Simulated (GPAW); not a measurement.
# FeO (Wuestite) (Fm-3m) in GPAW: further runs

One crystal, FeO (Wuestite), is run at these levels: PBEsol; tasks: relaxation of cell and atoms.

Program: GPAW 26.7.0. These are calculated values, not measurements. Logs are shortened: lines on timing, memory, paths and dates and some standing lists are left out, and cuts for length are marked. The log counts tension as positive stress, the text compression.

## 1. Starting point

Symmetry: Fm-3m, No. 225, cubic system. Conventional cell: a = 4.311 Å, b = 4.311 Å, c = 4.311 Å, α = 90.00°, β = 90.00°, γ = 90.00°. Around Fe (site symmetry m-3m) lie 6 O at 2.16 Å. O (site symmetry m-3m) is surrounded by 6 Fe at 2.16 Å.

## 2. Relaxation of cell and atoms, PBEsol, collinear spin, ferromagnetic start, target pressure 2 GPa, at which the enthalpy is minimised

run.py reads:

```python
from ase import Atoms
from ase.filters import FrechetCellFilter
from ase.io import write
from ase.optimize import BFGS
from ase.units import GPa
from gpaw import GPAW, PW, setup_paths

setup_paths.insert(0, '.')

atoms = Atoms(['Fe', 'O'],
              cell=[[0.0, 2.1554, 2.1554],
                    [2.1554, 0.0, 2.1554],
                    [2.1554, 2.1554, 0.0]],
              scaled_positions=[[0.0, 0.0, 0.0],
                                [0.5, 0.5, 0.5]],
              pbc=True)
atoms.set_initial_magnetic_moments([3.0, 0.0])

calc = GPAW(mode=PW(800),
            xc='PBEsol',
            kpts={'size': (9, 9, 9), 'gamma': True},
            occupations={'name': 'fermi-dirac', 'width': 0.05},
            nbands=17,
            convergence={'density': 1e-05, 'forces': 0.0001},
            maxiter=150,
            txt='gpaw.txt')
atoms.calc = calc
opt = BFGS(FrechetCellFilter(atoms, scalar_pressure=2 * GPa), trajectory='relax.traj', logfile='-')
done = opt.run(fmax=0.02, steps=60)
calc.write('gs.gpw')
write('result.traj', atoms)
print('Converged:', done)
print('Cell:', atoms.cell.cellpar().round(4))
print('Volume:', round(atoms.get_volume(), 4))
print(atoms.get_scaled_positions().round(5))
```

Potentials or basis: PAW data sets generated in the run's folder for this functional, pw.

Started as:

```sh
> gpaw-setup -f PBEsol Fe O
> OMP_NUM_THREADS=1 python run.py
```

gpaw.txt:

```text
__  _  _
 | _ |_)|_||  |
 |__||  | ||/\| - 26.7.0

Input parameters:
  mode=PW(ecut=800.0),
  convergence={'density': 1e-05, 'forces': 0.0001},
  kpts=MonkhorstPack(size=(9, 9, 9), gamma=True),
  maxiter=150,
  nbands=17,
  occupations=Occupations(name='fermi-dirac', width=0.05),
  xc=XC(name='PBEsol')

Diagonalizing LCAO Hamiltonian
Converting LCAO to pw mode

              O

       Fe

Atoms  # Å, Bohr magnetons
|   | symbol |        x |        y |        z |    initial magnetic moments |
|---|--------|----------|----------|----------|-----------------------------|
| 0 |     Fe | 0.000000 | 0.000000 | 0.000000 | ( 0.0000,  0.0000,  3.0000) |
| 1 |      O | 2.155400 | 2.155400 | 2.155400 | ( 0.0000,  0.0000,  0.0000) |

Unit cell  # Å
| periodic |        x |        y |        z |  lengths |    angles |
|----------|----------|----------|----------|----------|-----------|
|      yes | 0.000000 | 2.155400 | 2.155400 | 3.048196 | 60.000000 |
|      yes | 2.155400 | 0.000000 | 2.155400 | 3.048196 | 60.000000 |
|      yes | 2.155400 | 2.155400 | 0.000000 | 3.048196 | 60.000000 |

Number of symmetries: 48
Symmetry operations  # r_c * U_cc + t_c -> r_c
|    | kind |            matrix            |
|----|------|------------------------------|
|  0 |  σ   |  1, 0, 0,  1, 0,-1,  1,-1, 0 |
|  1 |  C2  |  1, 0, 0,  1,-1, 0,  1, 0,-1 |
|  2 |  E   |  1, 0, 0,  0, 1, 0,  0, 0, 1 |
|  3 |  σ   |  1, 0, 0,  0, 0, 1,  0, 1, 0 |
|  4 |  C4  |  1, 0,-1,  1, 0, 0,  1,-1, 0 |
|  5 |  S6  |  1, 0,-1,  1,-1, 0,  1, 0, 0 |
|  6 |  σ   |  1, 0,-1,  0, 1,-1,  0, 0,-1 |
|  7 |  C3  |  1, 0,-1,  0, 0,-1,  0, 1,-1 |
|  8 |  S6  |  1,-1, 0,  1, 0, 0,  1, 0,-1 |
|  9 |  C4  |  1,-1, 0,  1, 0,-1,  1, 0, 0 |
| 10 |  C3  |  1,-1, 0,  0,-1, 1,  0,-1, 0 |
| 11 |  σ   |  1,-1, 0,  0,-1, 0,  0,-1, 1 |
| 12 |  σ   |  0, 1, 0,  1, 0, 0,  0, 0, 1 |
| 13 |  C4  |  0, 1, 0,  0, 1,-1, -1, 1, 0 |
| 14 |  C3  |  0, 1, 0,  0, 0, 1,  1, 0, 0 |
| 15 |  S6  |  0, 1, 0, -1, 1, 0,  0, 1,-1 |
| 16 |  C2  |  0, 1,-1,  1, 0,-1,  0, 0,-1 |
| 17 |  σ   |  0, 1,-1,  0, 1, 0, -1, 1, 0 |
| 18 |  S4  |  0, 1,-1,  0, 0,-1,  1, 0,-1 |
| 19 |  C4  |  0, 1,-1, -1, 1, 0,  0, 1, 0 |
| 20 |  C3  |  0, 0, 1,  1, 0, 0,  0, 1, 0 |
| 21 |  σ   |  0, 0, 1,  0, 1, 0,  1, 0, 0 |
[... 223 lines left out ...]
No gap
No difference between direct/indirect transitions

Stress tensor  # eV/Ang^3
|         x |         y |         z |
|-----------|-----------|-----------|
|  0.043725 |  0.000000 | -0.000000 |
|  0.000000 |  0.043725 | -0.000000 |
| -0.000000 | -0.000000 |  0.043725 |

Forces  # eV/Ang
|       x |        y |        z |
|---------|----------|----------|
| 0.00000 |  0.00000 |  0.00000 |  # Fe   0
| 0.00000 | -0.00000 | -0.00000 |  # O    1

Interpolating wave functions to new cell

              O

       Fe

Atoms  # Å, Bohr magnetons
|   | symbol |        x |        y |        z |    initial magnetic moments |
|---|--------|----------|----------|----------|-----------------------------|
| 0 |     Fe | 0.000000 | 0.000000 | 0.000000 | ( 0.0000,  0.0000,  3.5382) |
| 1 |      O | 2.146752 | 2.146752 | 2.146752 | ( 0.0000,  0.0000,  0.2376) |

Unit cell  # Å
| periodic |        x |        y |        z |  lengths |    angles |
|----------|----------|----------|----------|----------|-----------|
|      yes | 0.000000 | 2.146752 | 2.146752 | 3.035966 | 60.000000 |
|      yes | 2.146752 | 0.000000 | 2.146752 | 3.035966 | 60.000000 |
|      yes | 2.146752 | 2.146752 | 0.000000 | 3.035966 | 60.000000 |

Number of symmetries: 48
Symmetry operations  # r_c * U_cc + t_c -> r_c
|    | kind |            matrix            |
|----|------|------------------------------|
|  0 |  σ   |  1, 0, 0,  1, 0,-1,  1,-1, 0 |
|  1 |  C2  |  1, 0, 0,  1,-1, 0,  1, 0,-1 |
|  2 |  E   |  1, 0, 0,  0, 1, 0,  0, 0, 1 |
|  3 |  σ   |  1, 0, 0,  0, 0, 1,  0, 1, 0 |
|  4 |  C4  |  1, 0,-1,  1, 0, 0,  1,-1, 0 |
|  5 |  S6  |  1, 0,-1,  1,-1, 0,  1, 0, 0 |
|  6 |  σ   |  1, 0,-1,  0, 1,-1,  0, 0,-1 |
|  7 |  C3  |  1, 0,-1,  0, 0,-1,  0, 1,-1 |
|  8 |  S6  |  1,-1, 0,  1, 0, 0,  1, 0,-1 |
|  9 |  C4  |  1,-1, 0,  1, 0,-1,  1, 0, 0 |
| 10 |  C3  |  1,-1, 0,  0,-1, 1,  0,-1, 0 |
| 11 |  σ   |  1,-1, 0,  0,-1, 0,  0,-1, 1 |
| 12 |  σ   |  0, 1, 0,  1, 0, 0,  0, 0, 1 |
| 13 |  C4  |  0, 1, 0,  0, 1,-1, -1, 1, 0 |
| 14 |  C3  |  0, 1, 0,  0, 0, 1,  1, 0, 0 |
| 15 |  S6  |  0, 1, 0, -1, 1, 0,  0, 1,-1 |
| 16 |  C2  |  0, 1,-1,  1, 0,-1,  0, 0,-1 |
| 17 |  σ   |  0, 1,-1,  0, 1, 0, -1, 1, 0 |
| 18 |  S4  |  0, 1,-1,  0, 0,-1,  1, 0,-1 |
| 19 |  C4  |  0, 1,-1, -1, 1, 0,  0, 1, 0 |
| 20 |  C3  |  0, 0, 1,  1, 0, 0,  0, 1, 0 |
| 21 |  σ   |  0, 0, 1,  0, 1, 0,  1, 0, 0 |
[... 221 lines left out ...]
No gap
No difference between direct/indirect transitions

Stress tensor  # eV/Ang^3
|        x |        y |        z |
|----------|----------|----------|
| 0.029817 | 0.000000 | 0.000000 |
| 0.000000 | 0.029817 | 0.000000 |
| 0.000000 | 0.000000 | 0.029817 |

Forces  # eV/Ang
|       x |       y |       z |
|---------|---------|---------|
| 0.00000 | 0.00000 | 0.00000 |  # Fe   0
| 0.00000 | 0.00000 | 0.00000 |  # O    1

Interpolating wave functions to new cell

              O

       Fe

Atoms  # Å, Bohr magnetons
|   | symbol |        x |        y |         z |    initial magnetic moments |
|---|--------|----------|----------|-----------|-----------------------------|
| 0 |     Fe | 0.000000 | 0.000000 | -0.000000 | ( 0.0000,  0.0000,  3.5369) |
| 1 |      O | 2.121877 | 2.121877 |  2.121877 | ( 0.0000,  0.0000,  0.2399) |

Unit cell  # Å
| periodic |        x |        y |         z |  lengths |    angles |
|----------|----------|----------|-----------|----------|-----------|
|      yes | 0.000000 | 2.121877 |  2.121877 | 3.000787 | 60.000000 |
|      yes | 2.121877 | 0.000000 |  2.121877 | 3.000787 | 60.000000 |
|      yes | 2.121877 | 2.121877 | -0.000000 | 3.000787 | 60.000000 |

Number of symmetries: 48
Symmetry operations  # r_c * U_cc + t_c -> r_c
|    | kind |            matrix            |
|----|------|------------------------------|
|  0 |  σ   |  1, 0, 0,  1, 0,-1,  1,-1, 0 |
|  1 |  C2  |  1, 0, 0,  1,-1, 0,  1, 0,-1 |
|  2 |  E   |  1, 0, 0,  0, 1, 0,  0, 0, 1 |
|  3 |  σ   |  1, 0, 0,  0, 0, 1,  0, 1, 0 |
|  4 |  C4  |  1, 0,-1,  1, 0, 0,  1,-1, 0 |
|  5 |  S6  |  1, 0,-1,  1,-1, 0,  1, 0, 0 |
|  6 |  σ   |  1, 0,-1,  0, 1,-1,  0, 0,-1 |
|  7 |  C3  |  1, 0,-1,  0, 0,-1,  0, 1,-1 |
|  8 |  S6  |  1,-1, 0,  1, 0, 0,  1, 0,-1 |
|  9 |  C4  |  1,-1, 0,  1, 0,-1,  1, 0, 0 |
| 10 |  C3  |  1,-1, 0,  0,-1, 1,  0,-1, 0 |
| 11 |  σ   |  1,-1, 0,  0,-1, 0,  0,-1, 1 |
| 12 |  σ   |  0, 1, 0,  1, 0, 0,  0, 0, 1 |
| 13 |  C4  |  0, 1, 0,  0, 1,-1, -1, 1, 0 |
| 14 |  C3  |  0, 1, 0,  0, 0, 1,  1, 0, 0 |
| 15 |  S6  |  0, 1, 0, -1, 1, 0,  0, 1,-1 |
| 16 |  C2  |  0, 1,-1,  1, 0,-1,  0, 0,-1 |
| 17 |  σ   |  0, 1,-1,  0, 1, 0, -1, 1, 0 |
| 18 |  S4  |  0, 1,-1,  0, 0,-1,  1, 0,-1 |
| 19 |  C4  |  0, 1,-1, -1, 1, 0,  0, 1, 0 |
| 20 |  C3  |  0, 0, 1,  1, 0, 0,  0, 1, 0 |
| 21 |  σ   |  0, 0, 1,  0, 1, 0,  1, 0, 0 |
[... 222 lines left out ...]
No gap
No difference between direct/indirect transitions

Stress tensor  # eV/Ang^3
|         x |         y |         z |
|-----------|-----------|-----------|
| -0.015135 |  0.000000 | -0.000000 |
|  0.000000 | -0.015135 |  0.000000 |
| -0.000000 |  0.000000 | -0.015135 |

Forces  # eV/Ang
|       x |       y |        z |
|---------|---------|----------|
| 0.00000 | 0.00000 |  0.00000 |  # Fe   0
| 0.00000 | 0.00000 | -0.00000 |  # O    1

Interpolating wave functions to new cell

              O

       Fe

Atoms  # Å, Bohr magnetons
|   | symbol |        x |        y |         z |    initial magnetic moments |
|---|--------|----------|----------|-----------|-----------------------------|
| 0 |     Fe | 0.000000 | 0.000000 | -0.000000 | ( 0.0000,  0.0000,  3.5315) |
| 1 |      O | 2.123289 | 2.123289 |  2.123289 | ( 0.0000,  0.0000,  0.2462) |

Unit cell  # Å
| periodic |         x |        y |         z |  lengths |    angles |
|----------|-----------|----------|-----------|----------|-----------|
|      yes | -0.000000 | 2.123289 |  2.123289 | 3.002784 | 60.000000 |
|      yes |  2.123289 | 0.000000 |  2.123289 | 3.002784 | 60.000000 |
|      yes |  2.123289 | 2.123289 | -0.000000 | 3.002784 | 60.000000 |

Number of symmetries: 48
Symmetry operations  # r_c * U_cc + t_c -> r_c
|    | kind |            matrix            |
|----|------|------------------------------|
|  0 |  σ   |  1, 0, 0,  1, 0,-1,  1,-1, 0 |
|  1 |  C2  |  1, 0, 0,  1,-1, 0,  1, 0,-1 |
|  2 |  E   |  1, 0, 0,  0, 1, 0,  0, 0, 1 |
|  3 |  σ   |  1, 0, 0,  0, 0, 1,  0, 1, 0 |
|  4 |  C4  |  1, 0,-1,  1, 0, 0,  1,-1, 0 |
|  5 |  S6  |  1, 0,-1,  1,-1, 0,  1, 0, 0 |
|  6 |  σ   |  1, 0,-1,  0, 1,-1,  0, 0,-1 |
|  7 |  C3  |  1, 0,-1,  0, 0,-1,  0, 1,-1 |
|  8 |  S6  |  1,-1, 0,  1, 0, 0,  1, 0,-1 |
|  9 |  C4  |  1,-1, 0,  1, 0,-1,  1, 0, 0 |
| 10 |  C3  |  1,-1, 0,  0,-1, 1,  0,-1, 0 |
| 11 |  σ   |  1,-1, 0,  0,-1, 0,  0,-1, 1 |
| 12 |  σ   |  0, 1, 0,  1, 0, 0,  0, 0, 1 |
| 13 |  C4  |  0, 1, 0,  0, 1,-1, -1, 1, 0 |
| 14 |  C3  |  0, 1, 0,  0, 0, 1,  1, 0, 0 |
| 15 |  S6  |  0, 1, 0, -1, 1, 0,  0, 1,-1 |
| 16 |  C2  |  0, 1,-1,  1, 0,-1,  0, 0,-1 |
| 17 |  σ   |  0, 1,-1,  0, 1, 0, -1, 1, 0 |
| 18 |  S4  |  0, 1,-1,  0, 0,-1,  1, 0,-1 |
| 19 |  C4  |  0, 1,-1, -1, 1, 0,  0, 1, 0 |
| 20 |  C3  |  0, 0, 1,  1, 0, 0,  0, 1, 0 |
| 21 |  σ   |  0, 0, 1,  0, 1, 0,  1, 0, 0 |
[... 220 lines left out ...]
No gap
No difference between direct/indirect transitions

Stress tensor  # eV/Ang^3
|         x |         y |         z |
|-----------|-----------|-----------|
| -0.012374 |  0.000000 |  0.000000 |
|  0.000000 | -0.012374 |  0.000000 |
|  0.000000 |  0.000000 | -0.012374 |

Forces  # eV/Ang
|       x |        y |        z |
|---------|----------|----------|
| 0.00000 |  0.00000 |  0.00000 |  # Fe   0
| 0.00000 | -0.00000 | -0.00000 |  # O    1

# Writing to gs.gpw (mode='')
```

Wall time 73 s (1 thread of Arm Neoverse V2, shared host); peak memory 0.25 GiB.

Results:

| Quantity | Value |
| --- | --- |
| Free energy | -16.8332 eV |
| Relaxed volume | 9.57 Å³/atom |
| Relaxed cell | a = 3.003 Å, b = 3.003 Å, c = 3.003 Å, α = 60.00°, β = 60.00°, γ = 60.00° |
| Space group after relaxing (to 0.05 Å) | Fm-3m (No. 225) |
| Energy change on relaxing (the enthalpy is what falls) | -5.7 meV/atom |
| Ionic steps | 4 |
| Pressure after relaxing | 2.0 GPa |
| Band gap on the k mesh | none (metal or under the smearing width) |
| Net moment | 4.00 μB per cell |
| Site moments | Fe +3.53; O +0.25 μB |

The path:
```
step  energy change (eV)  largest force (eV/Å)  pressure (GPa)  volume (Å³)
   1              0.0000                0.0000           -7.01        20.03
   2             -0.0079                0.0000           -4.78        19.79
   3             -0.0108                0.0000            2.42        19.11
   4             -0.0115                0.0000            1.98        19.15
```

Final structure:
```
Fe O
1.0
     0.00000    2.12329    2.12329
     2.12329    0.00000    2.12329
     2.12329    2.12329    0.00000
Fe O
1 1
Direct
  0.00000 0.00000 0.00000
  0.50000 0.50000 0.50000
```

Levels at points of the mesh, in eV from the Fermi level:
Spin up:
```tsv
k point	band 7	band 8	band 9	band 10	band 11	band 12
(0.00, 0.00, 0.00)	-3.90	-3.63	-3.63	0.15	15.28	17.16
```
Spin down:
```tsv
k point	band 2	band 3	band 4	band 5	band 6	band 7	band 8	band 9
(0.00, 0.00, 0.00)	-3.48	-3.48	-3.48	-0.78	-0.78	-0.78	0.14	0.14
```

Caveat: each step starts from the last one's moments, so a moment once lost doesn't come back; the real-space grid changes only in steps as the cell moves; a cell with one magnetic atom can't hold antiferromagnetic order, which such compounds often take; semilocal functionals often make such compounds metallic where correlation or magnetic order opens a gap, which also shifts bond lengths. With open d or f shells a metallic result of PBEsol can be an artefact of self-interaction; +U or a hybrid may open a gap.

(Part 1 of 2 ends here.)
